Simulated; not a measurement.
# SnPt: energy and pressure over a range of volumes

An exercise on one series of results from a longer session: the logs are not shown, and one member is left open.

Program: an electronic-structure code. Level of theory: DFT PBEsol, scalar-relativistic. These are calculated values, not measurements.

## The system as given

The structure is hexagonal, space group P6_3/mmc (No. 194). The conventional cell has a = 4.101 Å, b = 4.101 Å, c = 5.441 Å, α = 90.00°, β = 90.00°, γ = 120.00°. Sn (site symmetry -6m2) is surrounded by 6 Pt at 2.73 Å. Around Pt (site symmetry -3m) lie 2 Pt at 2.72 Å and 6 Sn at 2.73 Å.

As a file:

```xyz
4
Lattice="4.1014 0.0000 0.0000 -2.0507 3.5519 0.0000 0.0000 0.0000 5.4405" Properties=species:S:1:pos:R:3 pbc="T T T"
Sn    0.0000    2.3679    1.3601
Sn    2.0507    1.1840    4.0804
Pt    0.0000    0.0000    0.0000
Pt    0.0000    0.0000    2.7203
```

Structure: COD 1537667, as refined from experiment and not relaxed.

Atoms are numbered in the order of the input: Sn1, Sn2, Pt3, Pt4.

Set-up of the first run:

Contents of input.yaml:

```yaml
crystal:
  lattice:
    - [4.0176759122, 0.0, 0.0]
    - [-2.0088379562, 3.4794094042, 0.0]
    - [0.0, 0.0, 5.3294382245]
  atoms:
    - { symbol: Sn, position: [0.3333333333, 0.6666666667, 0.25] }
    - { symbol: Sn, position: [0.6666666667, 0.3333333333, 0.75] }
    - { symbol: Pt, position: [0.0, 0.0, 0.0] }
    - { symbol: Pt, position: [0.0, 0.0, 0.5] }
kpoints:
  mp_grid: { grid: [9, 9, 6] }
  band_path:
    path:
      - [0.0, 0.0, 0.0]
      - [0.5, 0.0, 0.0]
      - [0.3333333333, 0.3333333333, 0.0]
      - [0.0, 0.0, 0.0]
      - [0.0, 0.0, 0.5]
      - [0.5, 0.0, 0.5]
      - [0.3333333333, 0.3333333333, 0.5]
      - [0.0, 0.0, 0.5]
      - [0.5, 0.0, 0.5]
    npoints: 5
scf:
  occupations: { method: fermi_dirac, width: 0.08 }
hamiltonian:
  xc: pbesol
  pseudopotentials: { kind: all_electron, lapw: { basis_error: 0.0005 } }
output:
  forces: true
  stress: true
  eigenvalues: true
```

Command:

```sh
$ dft run input.yaml --threads 1 --pin off --max-ram 4096MiB --backend cpu --events-out ev --progress --plain --runs-dir out
```

Among the steps run: Volume × 0.94, LAPW; Volume × 0.94, PAW; Volume × 0.94, crystal datasets; Volume × 0.98, LAPW; Volume × 0.98, PAW; Volume × 0.98, crystal datasets; Volume × 1.01, LAPW; Volume × 1.01, PAW; Volume × 1.01, crystal datasets; Volume × 1.04, LAPW; Volume × 1.04, PAW; Volume × 1.04, crystal datasets.

One table of the session follows, with a row left open; its other results are not shown here.

It belongs to the step «The equation of state». 

| method | volume (Å³/atom) | pressure (GPa) |
| --- | --- | --- |
| LAPW | 18.625 | 13.03 |
| LAPW | 19.418 | 4.97 |
| LAPW | 19.814 | 1.62 |
| LAPW | 20.012 | 0.10 |
| LAPW | 20.607 | -3.95 |
| PAW | 18.625 | ? |
| PAW | 19.418 | 5.00 |
| PAW | 19.814 | 1.64 |
| PAW | 20.012 | 0.12 |
| PAW | 20.607 | -3.93 |
| crystal datasets | 18.625 | 13.03 |
| crystal datasets | 19.418 | 4.97 |
| crystal datasets | 19.814 | 1.62 |
| crystal datasets | 20.012 | 0.10 |
| crystal datasets | 20.607 | -3.95 |

Estimate the missing values for PAW, 18.625.

**Answer.** pressure (GPa): 13.07. In the column «pressure (GPa)» it is the highest.

Limits of these values: Shape and positions are held, so a fully relaxed modulus can be lower. Warnings in the runs' records: gradients without spin orbit, crystal datasets made.

Time and hardware: 15 timed runs behind this (inputs of 4 atoms) took 4.8 to 91 s of wall time each (median 20 s), on one thread of Intel Xeon 6975P-C (Granite Rapids). The hosts were shared, so the times are rough. The program was a development build.
